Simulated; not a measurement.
# In2Au (Fm-3m): notebook

The runs below take In2Au through single point, equation of state, with PBEsol.

Program: an electronic-structure code. These are calculated values, not measurements. Logs are shortened: lines on timing, memory, paths and dates and some standing lists are left out, and cuts for length are marked.

## Step 1: The crystal as given

Symmetry: Fm-3m, No. 225, cubic system. Conventional cell: a = 6.502 Å, b = 6.502 Å, c = 6.502 Å, α = 90.00°, β = 90.00°, γ = 90.00°. Around Au (site symmetry m-3m) lie 8 In at 2.82 Å. Around In (site symmetry -43m) lie 4 Au at 2.82 Å.

## Step 2: Single point, PBEsol, 21.53 Å³/atom (volume scaled by 0.94)

Contents of input.yaml:

```yaml
crystal:
  lattice:
    - [0.0, 3.1846344394, 3.1846344394]
    - [3.1846344394, 0.0, 3.1846344394]
    - [3.1846344394, 3.1846344394, 0.0]
  atoms:
    - { symbol: Au, position: [0.0, 0.0, 0.0] }
    - { symbol: In, position: [0.75, 0.75, 0.75] }
    - { symbol: In, position: [0.25, 0.25, 0.25] }
kpoints:
  mp_grid: { grid: [7, 7, 7] }
scf:
  occupations: { method: fermi_dirac, width: 0.05 }
hamiltonian:
  xc: pbesol
  pseudopotentials: { kind: all_electron, lapw: { basis_error: 0.002 } }
output:
  forces: true
  stress: true
  eigenvalues: true
```

Potentials or basis: all-electron LAPW, scalar-relativistic.

Run with:

```console
> dft run input.yaml --threads 2 --pin off --max-ram 6144MiB --backend cpu --events-out ev --progress --plain --runs-dir out
```

The program printed:

```text
Warning: RAYON_NUM_THREADS=2 ignored (pool sized by the plan → 2); use --threads N
LAPW: plane waves up to 8.134 Å⁻¹, error target 2.0e-3 eV per atom; small_component_spin mean_spin; In in spheres of 1.371 Å, 21 of its electrons in bands, Dirac shells []; Au in spheres of 1.387 Å, 43 of its electrons in bands, Dirac shells [] (how accurate: hamiltonian.pseudopotentials.lapw.basis_error, Limitations)
Engine: dft, aarch64-unknown-linux-gnu
Pseudopotentials: kind: all_electron
Pseudopotential: Au, LAPW, valence charge 43, lapw/all_electron/scalar/gaussian/Au, Koelling and Harmon's equation, gaussian nucleus
Pseudopotential: In, LAPW, valence charge 21, lapw/all_electron/scalar/gaussian/In, Koelling and Harmon's equation, gaussian nucleus
Functional definition: PBEsol
  exchange = pbesol_x
  correlation = pbesol_c
Crystal: 3 atoms, lattice volume = 64.596 Å³
Basis set: ecut = 252.0802293694584 eV, 561 PW (Γ), exchange–correlation at level 2
Bands: 51, of which v1, the nominal top of the filled ones, is band 43 counted from 1 (42 counted from 0)
Symmetry: 48 space group operations
Space group: Fm-3m (ITA 225), of the structure as read, at distance tolerance 4.0e-5 Å
k-points: 20 of 343
Non-local potential: Au, projectors of the file, none
Non-local potential: In, projectors of the file, none
Initial density: superposition of atomic densities (chi_scale 0.1, normalization cell, long waves kept (reshape's long-wave potential 0.00 eV rms))
Initial wavefunctions: plane waves of lowest kinetic energy (no species holds an atomic orbital)
Functional: x = pbesol(κ = 0.804, μ = 0.12345679012345678), c = pbesol(β = 0.046)
iter 1 solved again at ethr=4.80e-4 eV; its pass at ethr=1.00e-1 eV (dr2=4.08e-1 eV) is discarded
SCF iter   1: F=—  HF=-837031.207868 eV  |F-HF|=—  |Δ(HF+E_count)|=         —  Δρ=2.71e-2  dr2=4.09e-1  ethr=4.80e-4  ⟨swp⟩=2.5  Hψ=6366  notcnv=0
preconditioner: auto → Resta (q_TF=auto, 2.856 Å⁻¹)  ε∞=4.0  [insulator: Δε(μ)=0.210 eV  Ē_g=16.237 eV  σ=0.050 eV  W_gap=0.71  n_scr=26 (ndim 8)  ℏωp=28.1 eV  f_vac=0.098  D(μ)=0.73/eV (n_scr^D=0)  ε∞_Penn≈4.0]
SCF iter   2: F=—  HF=-837030.722715 eV  |F-HF|=—  |Δ(HF+E_count)|=   4.85e-1  Δρ=1.42e-2  dr2=2.97e-1  ethr=4.80e-4  ⟨swp⟩=3.0  Hψ=3179  notcnv=0
preconditioner: auto → LDOS  [insulator: Δε(μ)=0.122 eV  Ē_g=16.714 eV  σ=0.050 eV  W_gap=0.52  n_scr=26 (ndim 8)  ℏωp=28.1 eV  f_vac=0.095  D(μ)=1.28/eV (n_scr^D=8)  ε∞_Penn≈3.8  β→1.0]
iter 3 solved again at ethr=2.95e-5 eV; its pass at ethr=3.49e-4 eV (dr2=2.51e-2 eV) is discarded
SCF iter   3: F=—  HF=-837030.445013 eV  |F-HF|=—  |Δ(HF+E_count)|=   2.78e-1  Δρ=5.67e-3  dr2=2.51e-2  ethr=2.95e-5  ⟨swp⟩=2.0  Hψ=5090  notcnv=0
SCF iter   4: F=—  HF=-837030.442679 eV  |F-HF|=—  |Δ(HF+E_count)|=   2.33e-3  Δρ=1.43e-3  dr2=1.38e-3  ethr=2.95e-5  ⟨swp⟩=2.0  Hψ=2927  notcnv=0
SCF iter   5: F=—  HF=-837030.438012 eV  |F-HF|=—  |Δ(HF+E_count)|=   4.67e-3  Δρ=4.35e-4  dr2=7.19e-5  ethr=1.63e-6  ⟨swp⟩=2.0  Hψ=2926  notcnv=0
SCF iter   6: F=—  HF=-837030.438060 eV  |F-HF|=—  |Δ(HF+E_count)|=   4.72e-5  Δρ=7.87e-5  dr2=2.60e-6  ethr=8.46e-8  ⟨swp⟩=2.9  Hψ=2958  notcnv=0
SCF iter   7: F=—  HF=-837030.438050 eV  |F-HF|=—  |Δ(HF+E_count)|=   9.35e-6  Δρ=2.23e-5  dr2=3.16e-7  ethr=3.06e-9  ⟨swp⟩=2.5  Hψ=2938  notcnv=0
SCF iter   8: F=-837030.438050 eV  HF=-837030.438050 eV  |F-HF|=1.06e-8  |Δ(HF+E_count)|=   7.10e-8  Δρ=5.35e-6  dr2=1.38e-8  ethr=3.72e-10  ⟨swp⟩=2.5  Hψ=2940  notcnv=0
SCF 1 converged in 8 iterations: F = -837030.438050 eV  dr2 = 1.38e-8
SCF converged after 8 iterations
Free energy (F): -837030.438050 eV
Harris-Foulkes:  -837030.438050 eV  (|F-HF|=1.06e-8)
Internal energy: -837030.429216 eV  (E = F + TS)
E sigma→0 (E₀):  -837030.433633 eV
Entropy (-TS):   -0.008834 eV (-2.945 meV/atom)
Fermi energy:    17.876741 eV
--- Per-component energies (eV) ---
  E_band       = -5131.463388
  E_kinetic    = 925108.595841
  E_xc         = -18333.250928
  E_electrostatic = -1743805.774129  (all electrons and nuclei)
  E_smearing   = -0.008834  (= −TS)
  E_closure    = 0.000000  (closes the sum)
  E_atoms      = -837019.946143  (free atoms, spherical and without spin; not in F)
  Σ components = -837030.438050   (vs F -837030.438050, Δ=0.00e0)
  Basis errors (estimates in eV, not in F): energy 6.9e-4 per atom: plane waves 6.2e-4 (3.5e-4 summed), levels above the bands 6.3e-84, relativity 5.5e-8, radial functions 6.8e-5, core shells 2.5e-7; eigenvalues (radial functions only) 5.5e-6; not estimated: angular momenta, meshes, grids; target (lapw.basis_error) 2.0e-3; muffin-tin radii In 1.371 Å, Au 1.387 Å
--- Forces (eV/Å), atoms counted from 1 ---
  atom   1  Au    -0.00000000     0.00000000    -0.00000000
  atom   2  In     0.00000000     0.00000000     0.00000000
  atom   3  In     0.00000000    -0.00000000     0.00000000
  max |Σ_I F_I| component: 3.70e-17 eV/Å
--- Stress (GPa, compression-positive) ---
        6.904081      -0.000000      -0.000000
       -0.000000       6.904081       0.000000
       -0.000000       0.000000       6.904081
  P = ⅓ Tr σ = 6.9041 GPa (69.041 kbar)
--- Band table (eV; the first three rows and the last of 20) ---
  k-point 0: bands = ["-306.0364", "-306.0364", "-306.0364", "-306.0141", "-306.0141", "-97.5979", "-97.5968", "-88.9319", "-62.0099", "-61.9938", "-61.9938", "-61.9938", "-61.9812", "-61.9812", "-61.9812", "-56.1271", "-56.1271", "-56.1271", "-56.1203", "-56.1203", "-56.1203", "-40.3052", "-40.3052", "-40.3052", "2.7836", "2.7836", "2.9670", "2.9670", "2.9670", "3.3000", "3.3000", "3.3000", "3.5440", "3.5440", "7.2423", "11.8048", "11.8048", "11.8048", "12.7732", "12.7732", "18.4352", "21.0642", "21.0642", "21.0642", "21.6775", "21.6775", "21.6775", "22.2349", "23.4367", "23.4367", "23.4367"]
  k-point 1: bands = ["-306.0364", "-306.0364", "-306.0364", "-306.0141", "-306.0141", "-97.5978", "-97.5969", "-88.9319", "-62.0099", "-61.9938", "-61.9938", "-61.9938", "-61.9812", "-61.9812", "-61.9812", "-56.1268", "-56.1268", "-56.1268", "-56.1207", "-56.1207", "-56.1207", "-40.3052", "-40.3052", "-40.3052", "2.8201", "2.8201", "2.9650", "2.9840", "2.9840", "3.2849", "3.2849", "3.2944", "3.5032", "3.5032", "7.5013", "11.6374", "11.8795", "11.8795", "12.7431", "12.7431", "17.6259", "19.4409", "20.1793", "20.1793", "21.9751", "22.2173", "22.2173", "22.8452", "23.6943", "23.6943", "25.3129"]
  k-point 2: bands = ["-306.0364", "-306.0364", "-306.0364", "-306.0141", "-306.0141", "-97.5977", "-97.5970", "-88.9319", "-62.0099", "-61.9938", "-61.9938", "-61.9938", "-61.9812", "-61.9812", "-61.9812", "-56.1259", "-56.1259", "-56.1259", "-56.1216", "-56.1216", "-56.1216", "-40.3054", "-40.3051", "-40.3051", "2.9218", "2.9218", "2.9822", "3.0315", "3.0315", "3.2413", "3.2413", "3.2567", "3.3927", "3.3927", "8.2388", "11.2998", "12.0276", "12.0276", "12.7099", "12.7099", "15.1579", "19.2511", "19.2511", "19.5396", "21.4315", "21.9447", "21.9447", "23.8910", "25.0622", "25.0622", "29.0261"]
  k-point 19: bands = ["-306.0364", "-306.0364", "-306.0364", "-306.0141", "-306.0141", "-97.5974", "-97.5973", "-88.9319", "-62.0099", "-61.9938", "-61.9938", "-61.9938", "-61.9812", "-61.9812", "-61.9812", "-56.1280", "-56.1276", "-56.1247", "-56.1228", "-56.1199", "-56.1194", "-40.3054", "-40.3053", "-40.3051", "2.9581", "2.9609", "2.9722", "3.0576", "3.1473", "3.1571", "3.1934", "3.2702", "3.3054", "3.3576", "10.7558", "11.0624", "11.9404", "12.2643", "12.5473", "12.8819", "13.5855", "13.9948", "15.9047", "20.5215", "22.5866", "23.1051", "24.2875", "26.2220", "27.8862", "28.4062", "29.4857"]
```

It took 8.1 s on 2 threads of Arm Neoverse V2, shared host; peak memory 0.38 GiB.

Results:

```yaml
Free_energy: -837030.4381 eV
Pressure: 6.9 GPa
Band_gap_on_the_k_mesh: none (metal or under the smearing width)
```

## Step 3: Single point, PBEsol, 21.99 Å³/atom (volume scaled by 0.96)

Changes to input.yaml since step 2:

```diff
@@ -2,5 +2,5 @@
   lattice:
-    - [0.0, 3.1846344394, 3.1846344394]
-    - [3.1846344394, 0.0, 3.1846344394]
-    - [3.1846344394, 3.1846344394, 0.0]
+    - [0.0, 3.2070621815, 3.2070621815]
+    - [3.2070621815, 0.0, 3.2070621815]
+    - [3.2070621815, 3.2070621815, 0.0]
   atoms:
```

Potentials or basis: all-electron LAPW, scalar-relativistic.

Run with:

```console
> dft run input.yaml --threads 2 --pin off --max-ram 6144MiB --backend cpu --events-out ev --progress --plain --runs-dir out
```

It took 8 s on 2 threads of Arm Neoverse V2, shared host; peak memory 0.38 GiB.

It converged, with:

```
Free energy            : -837030.4881 eV
Pressure               : 4.8 GPa
Band gap on the k mesh : none (metal or under the smearing width)
```

## Step 4: Single point, PBEsol, 22.45 Å³/atom (volume scaled by 0.98)

Changes to input.yaml since step 3:

```diff
@@ -2,5 +2,5 @@
   lattice:
-    - [0.0, 3.2070621815, 3.2070621815]
-    - [3.2070621815, 0.0, 3.2070621815]
-    - [3.2070621815, 3.2070621815, 0.0]
+    - [0.0, 3.2291805506, 3.2291805506]
+    - [3.2291805506, 0.0, 3.2291805506]
+    - [3.2291805506, 3.2291805506, 0.0]
   atoms:
```

Run with:

```console
> dft run input.yaml --threads 2 --pin off --max-ram 6144MiB --backend cpu --events-out ev --progress --plain --runs-dir out
```

Wall time 7.3 s (2 threads of Arm Neoverse V2, shared host); peak memory 0.37 GiB.

It converged, with:

| Property | Result |
| --- | --- |
| Free energy | -837030.5218 eV |
| Pressure | 3.0 GPa |
| Band gap on the k mesh | none (metal or under the smearing width) |

## Step 5: Single point, PBEsol, 22.91 Å³/atom

Changes to input.yaml since step 4:

```diff
@@ -2,5 +2,5 @@
   lattice:
-    - [0.0, 3.2291805506, 3.2291805506]
-    - [3.2291805506, 0.0, 3.2291805506]
-    - [3.2291805506, 3.2291805506, 0.0]
+    - [0.0, 3.251, 3.251]
+    - [3.251, 0.0, 3.251]
+    - [3.251, 3.251, 0.0]
   atoms:
```

Run with:

```console
> dft run input.yaml --threads 2 --pin off --max-ram 6144MiB --backend cpu --events-out ev --progress --plain --runs-dir out
```

It took 7.4 s on 2 threads of Arm Neoverse V2, shared host; peak memory 0.37 GiB.

It converged, with:

```yaml
Free_energy: -837030.5410 eV
Pressure: 1.5 GPa
Band_gap_on_the_k_mesh: none (metal or under the smearing width)
```

## Step 6: Single point, PBEsol, 23.36 Å³/atom (volume scaled by 1.02)

Changes to input.yaml since step 5:

```diff
@@ -2,5 +2,5 @@
   lattice:
-    - [0.0, 3.251, 3.251]
-    - [3.251, 0.0, 3.251]
-    - [3.251, 3.251, 0.0]
+    - [0.0, 3.2725304288, 3.2725304288]
+    - [3.2725304288, 0.0, 3.2725304288]
+    - [3.2725304288, 3.2725304288, 0.0]
   atoms:
```

Potentials or basis: all-electron LAPW, scalar-relativistic.

Run with:

```console
> dft run input.yaml --threads 2 --pin off --max-ram 6144MiB --backend cpu --events-out ev --progress --plain --runs-dir out
```

Run time: 7.5 s. Hardware: 2 threads of Arm Neoverse V2, shared host; peak memory 0.37 GiB.

It converged, with:

| Item | Value |
| --- | --- |
| Free energy | -837030.5482 eV |
| Pressure | 0.2 GPa |
| Band gap on the k mesh | none (metal or under the smearing width) |

## Step 7: Single point, PBEsol, 23.82 Å³/atom (volume scaled by 1.04)

Changes to input.yaml since step 6:

```diff
@@ -2,5 +2,5 @@
   lattice:
-    - [0.0, 3.2725304288, 3.2725304288]
-    - [3.2725304288, 0.0, 3.2725304288]
-    - [3.2725304288, 3.2725304288, 0.0]
+    - [0.0, 3.2937812218, 3.2937812218]
+    - [3.2937812218, 0.0, 3.2937812218]
+    - [3.2937812218, 3.2937812218, 0.0]
   atoms:
```

Run with:

```console
> dft run input.yaml --threads 2 --pin off --max-ram 6144MiB --backend cpu --events-out ev --progress --plain --runs-dir out
```

Run time: 8.8 s. Hardware: 2 threads of Arm Neoverse V2, shared host; peak memory 0.36 GiB.

The run converged. Its results:

- Free energy: -837030.5451 eV
- Pressure: -0.9 GPa
- Band gap on the k mesh: none (metal or under the smearing width)

## Step 8: Single point, PBEsol, 24.28 Å³/atom (volume scaled by 1.06)

Changes to input.yaml since step 7:

```diff
@@ -2,5 +2,5 @@
   lattice:
-    - [0.0, 3.2937812218, 3.2937812218]
-    - [3.2937812218, 0.0, 3.2937812218]
-    - [3.2937812218, 3.2937812218, 0.0]
+    - [0.0, 3.3147612857, 3.3147612857]
+    - [3.3147612857, 0.0, 3.3147612857]
+    - [3.3147612857, 3.3147612857, 0.0]
   atoms:
```

Run with:

```console
> dft run input.yaml --threads 2 --pin off --max-ram 6144MiB --backend cpu --events-out ev --progress --plain --runs-dir out
```

Run time: 8.3 s. Hardware: 2 threads of Arm Neoverse V2, shared host; peak memory 0.36 GiB.

It converged, with:

* Free energy: -837030.5323 eV
* Pressure: -2.0 GPa
* Band gap on the k mesh: none (metal or under the smearing width)

## Step 9: Equation of state, PBEsol

Potentials or basis: all-electron LAPW, scalar-relativistic.

This step only gathers the single runs of the series.

Results:

- Equilibrium volume: 23.44 Å³/atom
- Bulk modulus: 61 GPa
- Pressure derivative of the bulk modulus: 6.7 (rough: it moves with the points fitted)

Energy against volume, from the lowest point:
```tsv
volume (Å³/atom)	energy (meV/atom)
21.532	36.73
21.990	20.03
22.448	8.80
22.907	2.40
23.365	0.00
23.823	1.05
24.281	5.30
```

The run has no spin-orbit coupling, so splittings on Au are missing. Zero-point motion and thermal expansion aren't in these numbers.
